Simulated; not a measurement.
## MoH₂Cl₂O₃ — ⁹⁵Mo NMR of the central transition

Cell: a computed structure from the Materials Project (it need not be an observed phase).

```cif
data_MoH2Cl2O3
_symmetry_space_group_name_H-M 'Pmn2_1'
_symmetry_Int_Tables_number 31
_cell_length_a 9.2640
_cell_length_b 3.9299
_cell_length_c 7.8900
_cell_angle_alpha 90.000
_cell_angle_beta 90.000
_cell_angle_gamma 90.000
loop_
_atom_site_label
_atom_site_type_symbol
_atom_site_symmetry_multiplicity
_atom_site_Wyckoff_symbol
_atom_site_fract_x
_atom_site_fract_y
_atom_site_fract_z
H H 4 b 0.5849 0.8428 0.4526
Mo Mo 2 a 0.5000 0.6618 0.7949
Cl Cl 4 b 0.7464 0.7499 0.7362
O11 O 2 a 0.5000 0.7243 0.4956
O13 O 2 a 0.5000 0.6996 0.0098
O15 O 2 a 0.5000 0.2149 0.7648
```

One atom of each set is listed.

Method: Kohn–Sham DFT, r2SCAN, plane waves and PAW, scalar-relativistic, 500 eV cutoff, Γ-centred 3×6×3 k-points, Fermi–Dirac smearing 0.02 eV.

⁹⁵Mo has I = 5/2 and Q = -22.00 mb (Pyykkö 2018); at 14.1 T its Larmor frequency is ν₀ = 39.3 MHz (from the bare nuclear moment; shielding lowers the observed one by a per cent or two). Only the quadrupole interaction is simulated: positions count from each site's isotropic chemical shift, and shift anisotropy, dipolar and J coupling are left out.

(1) Give C_Q, η, the quadrupolar product P_Q = |C_Q|(1 + η²/3)^½, the second-order isotropic shift and the breadth of the pattern (static powder) for each Mo site.

## Answers

(1) 

| site | first shell | C_Q (MHz) | η | P_Q (MHz) | δ_QIS (ppm) | breadth (kHz) |
| --- | --- | --- | --- | --- | --- | --- |
| Mo | 3 O at 1.70–2.19 Å, 2 Cl at 2.36 Å; also 1 O at 2.37 Å | 3.52 | 0.98 | 4.04 | -63.4 | 18.7 |

δ_QIS = −(ν_Q²/30ν₀²)[I(I+1) − 3/4](1 + η²/3) × 10⁶ ppm with ν_Q = 3|C_Q|/[2I(2I−1)]; it falls as 1/B₀² in ppm, and the breadth as 1/B₀ in kHz.

At this cell the principal stresses reach 5 GPa in size with r2SCAN, which can matter for small gradients. The largest force is 1.8 eV/Å, so the atoms aren't at the calculated equilibrium and relaxing them would move these values. Without spin–orbit coupling (the program notes it for Mo) the gradients can shift by some per cent, and by up to a factor of two, as the program warns.

Time and hardware: the run behind this (16 atoms in its input) needed 82 s on one thread of Arm Neoverse V2. Command: `dft run input.yaml --threads 1 --pin off --max-ram 2560MiB --backend cpu --events-out ev --progress --plain --runs-dir out`. The host was shared, and the program was a development build.
